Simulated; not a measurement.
# KNbS2: which magnetic state does the SCF reach?

Aim: see which self-consistent states KNbS2 reaches from different starts at one fixed geometry, and which of them is lowest. KNbS2 is taken in the deposited crystal structure (space group P6_3/mmc), 8 atoms in the cell. Source: COD entry 1538425; the sample's temperature and pressure aren't taken into account.

Method: DFT PBEsol+U, PAW, plane waves, scalar-relativistic; U − J = 3.6 eV on Nb d.

## (1) Starting point

It takes space group P6_3/mmc (No. 194, hexagonal). The conventional cell has a = 3.345 Å, b = 3.345 Å, c = 16.220 Å, α = 90.00°, β = 90.00°, γ = 120.00°. Around S (site symmetry 3m) lie 3 Nb at 2.49 Å and 3 K at 3.14 Å. K (site symmetry -3m) has 6 S at 3.14 Å and 6 K at 3.34 Å as nearest neighbours. Nb (site symmetry -6m2) is surrounded by 6 S at 2.49 Å.

Structure file:

```
CELL_PARAMETERS angstrom
3.34500 0.00000 0.00000
-1.67250 2.89685 0.00000
0.00000 0.00000 16.22000
ATOMIC_POSITIONS crystal
S 0.33333 0.66667 0.15300
S 0.66667 0.33333 0.65300
S 0.33333 0.66667 0.34700
S 0.66667 0.33333 0.84700
K 0.00000 0.00000 0.00000
K 0.00000 0.00000 0.50000
Nb 0.00000 0.00000 0.25000
Nb 0.00000 0.00000 0.75000
```

Labels such as Nb8 number the atoms in the order of the input file.

Planned first: parallel moments, plain SCF; opposed moments +-, plain SCF; no spin polarisation; spin on, no moments given (the program may seed its own), plain SCF. What is tried next depends on their ends.

“Plain SCF” means no search for lower states. 

The total moment includes the space between the atomic spheres.

## (2) Parallel moments, plain SCF

Contents of input.yaml:

```yaml
crystal:
  lattice:
    - [3.34499785, 0.0, 0.0]
    - [-1.67249892, 2.89685311, 0.0]
    - [0.0, 0.0, 16.22]
  atoms:
    - { symbol: S, position: [0.33333333, 0.66666667, 0.153] }
    - { symbol: S, position: [0.66666667, 0.33333333, 0.653] }
    - { symbol: S, position: [0.33333333, 0.66666667, 0.347] }
    - { symbol: S, position: [0.66666667, 0.33333333, 0.847] }
    - { symbol: K, position: [0.0, 0.0, 0.0] }
    - { symbol: K, position: [0.0, 0.0, 0.5] }
    - { symbol: Nb, position: [0.0, 0.0, 0.25], spin: 1.0 }
    - { symbol: Nb, position: [0.0, 0.0, 0.75], spin: 1.0 }
magnetization:
  spin_polarized: true
hamiltonian:
  xc: pbesol
  pseudopotentials: { kind: paw }
  hubbard: { sites: [{ species: Nb, l: d, u_eff: 3.6 }] }
basis:
  ecutwfc: 420
kpoints:
  mp_grid: { grid: [7, 7, 2] }
scf:
  occupations: { method: fermi_dirac, width: 0.05 }
  lower_state_search: "off"
output:
  forces: true
  stress: true
```

The program printed (excerpt; [...] marks lines left out):

```text
S: projections on atomic orbitals take those of the free atom [Ne] 3s2 3p4, of charge +0.00 (hamiltonian.pseudopotentials.projection_atoms); the dataset's partial waves leave at most 1.6e-7 of an orbital's norm unspanned inside its sphere
K: projections on atomic orbitals take those of the free atom [Ne] 3s2 3p6 4s1, of charge +0.00 (hamiltonian.pseudopotentials.projection_atoms); the dataset's partial waves leave at most 2.3e-7 of an orbital's norm unspanned inside its sphere
Nb: projections on atomic orbitals take those of the free atom [Ar 3d10] 4s2 4p6 4d4 5s1, of charge +0.00 (hamiltonian.pseudopotentials.projection_atoms); the dataset's partial waves leave at most 4.9e-6 of an orbital's norm unspanned inside its sphere
[...]
Pseudopotentials: kind: paw
Pseudopotential: S, paw, valence charge 6, recommended cutoff 420 eV (normal), S.paw
Pseudopotential: K, paw, valence charge 9, recommended cutoff 420 eV (normal), K.paw
Pseudopotential: Nb, paw, valence charge 13, recommended cutoff 420 eV (normal), Nb.paw
Functional definition: PBEsol
[...]
Crystal: 8 atoms, lattice volume = 157.171 Å³
Basis set: ecut = 420 eV, 3103 PW (Γ), exchange–correlation on 48×48×240 points (8 copies of the dense FFT grid, shifted against one another)
Bands: 43, of which v1, the nominal top of the filled ones, is band 34 counted from 1 (33 counted from 0)
Symmetry: 24 space group operations
Space group: P63/mmc (ITA 194), of the structure as read, at distance tolerance 5.4e-5 Å
[...]
SCF iter  19: F=-15563.978813 eV  HF=-15563.978813 eV  |F-HF|=1.82e-11  |Δ(HF+E_count)|=  6.69e-10  Δρ=1.14e-7 (↑1.14e-7 ↓1.02e-7)  dr2=4.36e-11  dr2_m=1.34e-11  M=-0.000 μB ∫|m|=0.000 μB  ethr=1.00e-12  ⟨swp⟩=1.0  Hψ=3750  notcnv=0
WARN: the starting moments were not kept: the SCF closed with an absolute magnetisation of 2.1e-5 μB, where they sum to 2 μB in size (2 sites). That is at most 0.1 of that sum. Measured as dr2_m measures the in/out step, that magnetisation stands 6.1e-11 eV from none, at or under the [...]
SCF converged after 19 iterations
Magnetization: -0.0000 μB (34.0000 up, 34.0000 down)
Absolute magnetization: 0.0000 μB (∫|ρ↑−ρ↓|, with the PAW one-centre terms)
Spin contamination: 0.0000 ħ² per cell (⟨S²⟩ above its minimum at these occupations)
[...]
Free energy (F): -15563.978813 eV
[...]
E sigma→0 (E₀):  -15563.978810 eV
Entropy (-TS):   -0.000005 eV (-0.001 meV/atom)
Fermi energy:    10.955186 eV
[...]
--- Forces (eV/Å), atoms counted from 1 ---
  atom   1  S      0.00000000     0.00000000    -0.10437604
  atom   2  S     -0.00000000    -0.00000000    -0.10437604
  atom   3  S      0.00000000     0.00000000     0.10437604
  atom   4  S     -0.00000000    -0.00000000     0.10437604
  atom   5  K      0.00000000     0.00000000     0.00000000
  atom   6  K     -0.00000000    -0.00000000     0.00000000
  atom   7  Nb     0.00000000     0.00000000     0.00000000
  atom   8  Nb    -0.00000000    -0.00000000    -0.00000000
[...]
--- Stress (GPa, compression-positive) ---
        4.038537      -0.000000       0.000000
        0.000000       4.038537      -0.000000
        0.000000      -0.000000      -5.941338
  P = ⅓ Tr σ = 0.7119 GPa (7.119 kbar)
Occupation matrices written to <dir>
```

Wall time 16 s (2 threads of an Arm CPU, shared host); peak memory 0.6 GiB.

Result: non-magnetic, a gap of 1.10 eV on the k-mesh.

## (3) Opposed moments +-, plain SCF

input.yaml: that of step 2 with these lines changed.

```diff
@@ -13,3 +13,3 @@
     - { symbol: Nb, position: [0.0, 0.0, 0.25], spin: 1.0 }
-    - { symbol: Nb, position: [0.0, 0.0, 0.75], spin: 1.0 }
+    - { symbol: Nb, position: [0.0, 0.0, 0.75], spin: -1.0 }
 magnetization:
```

The program printed (excerpt; [...] marks lines left out):

```text
[... 14 lines as in an earlier run ...]
Symmetry: 12 space group operations
Space group: P-6m2 (ITA 187), of the structure as read, at distance tolerance 5.4e-5 Å
Magnetic group: BNS 194.267 (UNI 1497), of the structure as read, at distance tolerance 5.4e-5 Å
k-points: 16 of 98 (time reversal used)
[... 11 lines as in an earlier run ...]
Starting moments: Σ|m| = 2 μB on 2 of 8 sites
Starting magnetic order: antiferromagnet; an inversion exchanges its spin sublattices: spin-degenerate at every k-point
[... 2 lines as in an earlier run ...]
SCF iter   1: F=—  HF=-15575.465454 eV  |F-HF|=—  |Δ(HF+E_count)|=         —  Δρ=5.79e-2 (↑5.79e-2 ↓5.79e-2)  dr2=1.49e2  dr2_m=5.56e-1  M=0.000 μB ∫|m|=0.915 μB  β_m=0.30  ethr=3.10e-3  ⟨swp⟩=10.3  Hψ=7394  notcnv=0  defer=6
[...]
[... 1 line as in an earlier run ...]
[...]
spin-set hold released at iteration 8 (site moments contracting): the magnetisation degrees of freedom join the quasi-Newton model from the next iteration; the mixer history was flushed
[...]
SCF iter  19: F=-15563.978813 eV  HF=-15563.978813 eV  |F-HF|=6.91e-11  |Δ(HF+E_count)|=  6.55e-10  Δρ=1.39e-7 (↑1.39e-7 ↓9.68e-8)  dr2=1.41e-10  dr2_m=1.36e-11  M=0.000 μB ∫|m|=0.000 μB  ethr=1.00e-12  ⟨swp⟩=1.0  Hψ=3709  notcnv=0
WARN: the starting moments were not kept: the SCF closed with an absolute magnetisation of 2.1e-5 μB, where they sum to 2 μB in size (2 sites). That is at most 0.1 of that sum. Measured as dr2_m measures the in/out step, that magnetisation stands 6.4e-11 eV from none, at or under the [...]
SCF converged after 19 iterations
Magnetization: 0.0000 μB (34.0000 up, 34.0000 down)
Absolute magnetization: 0.0000 μB (∫|ρ↑−ρ↓|, with the PAW one-centre terms)
Spin contamination: 0.0000 ħ² per cell (⟨S²⟩ above its minimum at these occupations)
[...]
Free energy (F): -15563.978813 eV
[...]
E sigma→0 (E₀):  -15563.978810 eV
Entropy (-TS):   -0.000005 eV (-0.001 meV/atom)
Fermi energy:    10.955187 eV
[... 33 lines left out: energy terms, forces, stress ...]
Occupation matrices written to <dir>
```

Wall time 24 s (2 threads of an Arm CPU, shared host); peak memory 0.55 GiB.

This is the state of step 2 again (non-magnetic), after 19 iterations.

## (4) No spin polarisation

input.yaml: that of step 3 with these lines changed.

```diff
@@ -12,6 +12,4 @@
     - { symbol: K, position: [0.0, 0.0, 0.5] }
-    - { symbol: Nb, position: [0.0, 0.0, 0.25], spin: 1.0 }
-    - { symbol: Nb, position: [0.0, 0.0, 0.75], spin: -1.0 }
-magnetization:
-  spin_polarized: true
+    - { symbol: Nb, position: [0.0, 0.0, 0.25] }
+    - { symbol: Nb, position: [0.0, 0.0, 0.75] }
 hamiltonian:
```

The program printed (excerpt; [...] marks lines left out):

```text
[... 13 lines as in an earlier run ...]
Bands: 42, of which v1, the nominal top of the filled ones, is band 34 counted from 1 (33 counted from 0)
[... 13 lines as in an earlier run ...]
[...]
[... 2 lines as in an earlier run ...]
SCF iter   1: F=—  HF=-15566.492438 eV  |F-HF|=—  |Δ(HF+E_count)|=         —  Δρ=5.99e-2  dr2=2.37e1  ethr=3.10e-3  ⟨swp⟩=8.6  Hψ=3288  notcnv=0
[...]
SCF iter  10: F=-15563.978813 eV  HF=-15563.978813 eV  |F-HF|=6.56e-9  |Δ(HF+E_count)|=   1.39e-7  Δρ=2.19e-6  dr2=1.63e-8  ethr=1.47e-10  ⟨swp⟩=3.0  Hψ=2552  notcnv=0
[...]
SCF converged after 10 iterations
Free energy (F): -15563.978813 eV
[...]
E sigma→0 (E₀):  -15563.978810 eV
Entropy (-TS):   -0.000005 eV (-0.001 meV/atom)
Fermi energy:    10.955214 eV
[... 33 lines left out: energy terms, forces, stress ...]
Occupation matrices written to <dir>
```

Wall time 5.1 s (2 threads of an Arm CPU, shared host); peak memory 0.52 GiB.

This is the state of step 2 again (non-magnetic), after 10 iterations.

## (5) Spin on, no moments given (the program may seed its own), plain SCF

input.yaml: that of step 4 with these lines changed.

```diff
@@ -28 +28,3 @@
   stress: true
+magnetization:
+  spin_polarized: true
```

The program printed (excerpt; [...] marks lines left out):

```text
[... 3 lines as in an earlier run ...]
band count auto-derived: 45 (N_el = 68.0; filled up to band 34; 42 by the electrons, moments and atoms)
[... 10 lines as in an earlier run ...]
Bands: 45, of which v1, the nominal top of the filled ones, is band 34 counted from 1 (33 counted from 0)
[... 13 lines as in an earlier run ...]
[...]
[... 2 lines as in an earlier run ...]
SCF iter   1: F=—  HF=-15568.785874 eV  |F-HF|=—  |Δ(HF+E_count)|=         —  Δρ=3.97e-2 (↑3.97e-2 ↓3.97e-2)  dr2=6.57e1  dr2_m=0.00e0  M=0.000 μB ∫|m|=0.000 μB  β_m=0.30  ethr=3.10e-3  ⟨swp⟩=8.5  Hψ=3563  notcnv=0  defer=4
[...]
[... 1 line as in an earlier run ...]
[...]
SCF iter  14: F=-15563.978813 eV  HF=-15563.978813 eV  |F-HF|=5.98e-9  |Δ(HF+E_count)|=   3.84e-8  Δρ=1.13e-6 (↑1.13e-6 ↓1.13e-6)  dr2=1.20e-8  dr2_m=0.00e0  M=0.000 μB ∫|m|=0.000 μB  ethr=1.47e-10  ⟨swp⟩=11.1  Hψ=3266  notcnv=0
[...]
SCF converged after 14 iterations
Magnetization: 0.0000 μB (34.0000 up, 34.0000 down)
Absolute magnetization: 0.0000 μB (∫|ρ↑−ρ↓|)
Spin contamination: 0.0000 ħ² per cell (⟨S²⟩ above its minimum at these occupations)
Per-site moments (μB) at R_I (Å): [(0.0, 1.027536502807034), (0.0, 1.027536502807034), (0.0, 1.0275365028070338), (0.0, 1.027536502807034), (0.0, 1.2971342114353122), (0.0, 1.2971342114353122), (0.0, 1.0275365028070338), (0.0, 1.027536502807034)]
Free energy (F): -15563.978813 eV
[...]
E sigma→0 (E₀):  -15563.978810 eV
Entropy (-TS):   -0.000005 eV (-0.001 meV/atom)
Fermi energy:    10.955222 eV
[... 33 lines left out: energy terms, forces, stress ...]
Occupation matrices written to <dir>
```

Run time: 8.1 s. Hardware: 2 threads of an Arm CPU, shared host; peak memory 0.6 GiB.

This is the state of step 2 again (non-magnetic), after 14 iterations.

[end of part 1 of 2]
